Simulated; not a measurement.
The cell is a 9-atom cell of SnP2S6 (R3) from a materials database; cell and atoms were relaxed with r2SCAN+rVV10. Space group R3 (No. 146), trigonal; conventional cell a = 6.016 Å, c = 19.484 Å, 22.62 Å³ an atom. Sn has 6 S at 2.59 Å; P has 3 S at 2.03 Å and 1 P at 2.22 Å; S has 1 P at 2.03 Å and 1 Sn at 2.59 Å.

```cif
data_structure
_symmetry_space_group_name_H-M 'P 1'
_symmetry_Int_Tables_number 1
_cell_length_a 7.3652
_cell_length_b 7.3652
_cell_length_c 7.3652
_cell_angle_alpha 48.214
_cell_angle_beta 48.214
_cell_angle_gamma 48.214
_cell_volume 203.60
loop_
_atom_site_label
_atom_site_type_symbol
_atom_site_fract_x
_atom_site_fract_y
_atom_site_fract_z
_atom_site_occupancy
Sn1 Sn 0.33367 0.33367 0.33367 1
P1 P 0.72329 0.72329 0.72329 1
P2 P 0.60937 0.60937 0.60937 1
S1 S 0.07884 0.43025 0.74527 1
S2 S 0.43025 0.74527 0.07884 1
S3 S 0.74527 0.07884 0.43025 1
S4 S 0.91131 0.57243 0.26154 1
S5 S 0.57243 0.26154 0.91131 1
S6 S 0.26154 0.91131 0.57243 1
```

4 runs of a PAW code on this cell differ in the functional (and in the settings that go with it). Levels are in eV from each run's valence top; v1 is the last filled band, c1 the first empty one.

Run A, mean stress 0.0 GPa (compression positive):
```tsv
point	v4	v3	v2	v1	c1	c2
Γ	-0.72	-0.72	-0.38	-0.38	2.85	5.34
T	-0.71	-0.71	-0.42	-0.42	3.38	5.42
H₂	-0.97	-0.71	-0.15	-0.06	3.12	4.65
```

Run B, mean stress +0.7 GPa (compression positive):
```tsv
point	v4	v3	v2	v1	c1	c2
Γ	-0.71	-0.71	-0.38	-0.38	1.58	3.91
T	-0.68	-0.68	-0.43	-0.43	2.05	4.00
H₂	-0.93	-0.72	-0.14	-0.06	1.79	3.25
```

Run C, mean stress -1.4 GPa (compression positive):
```tsv
point	v4	v3	v2	v1	c1	c2
Γ	-0.70	-0.70	-0.36	-0.36	1.07	3.30
T	-0.68	-0.68	-0.42	-0.42	1.61	3.32
H₂	-0.92	-0.70	-0.15	-0.06	1.35	2.72
```

Run D, mean stress +0.2 GPa (compression positive):
```tsv
point	v4	v3	v2	v1	c1	c2
Γ	-0.72	-0.72	-0.38	-0.38	2.16	4.62
T	-0.70	-0.70	-0.42	-0.42	2.68	4.70
H₂	-0.96	-0.71	-0.15	-0.06	2.42	3.93
```

Q: Match the runs to LDA, r2SCAN, HSE06, PBE0.

A: A is PBE0, B is r2SCAN, C is LDA, D is HSE06. In order of the gap: LDA 1.07, r2SCAN 1.58, HSE06 2.16, PBE0 2.85 eV.

(Simulation; spin polarisation is off.)

No spin-orbit coupling is included; it can move band edges with weight on the heavy atoms by tenths of an eV.

The program warns that its thresholds are loose for a hybrid's stress.

Time and hardware: 7 timed runs behind this (inputs of 9 atoms) took 4.2 s to 2.1 min of wall time each (median 13 s), on 8 threads of Intel Xeon Platinum 8488C (Sapphire Rapids). Of these: LDA single point, 4.2 s; PBE band structure, 7 s; r2SCAN single point, 8.2 s; r2SCAN+rVV10 relaxation, 69 s; PBE0 single point, 2 min; HSE06 single point, 2.1 min. Launch command: `dft run input.yaml --threads 8 --pin off --max-ram 12902MiB --backend cpu --events-out ev --progress --plain --runs-dir out`. This isn't a like-for-like benchmark. The hosts were shared with other jobs. The program was a development build.
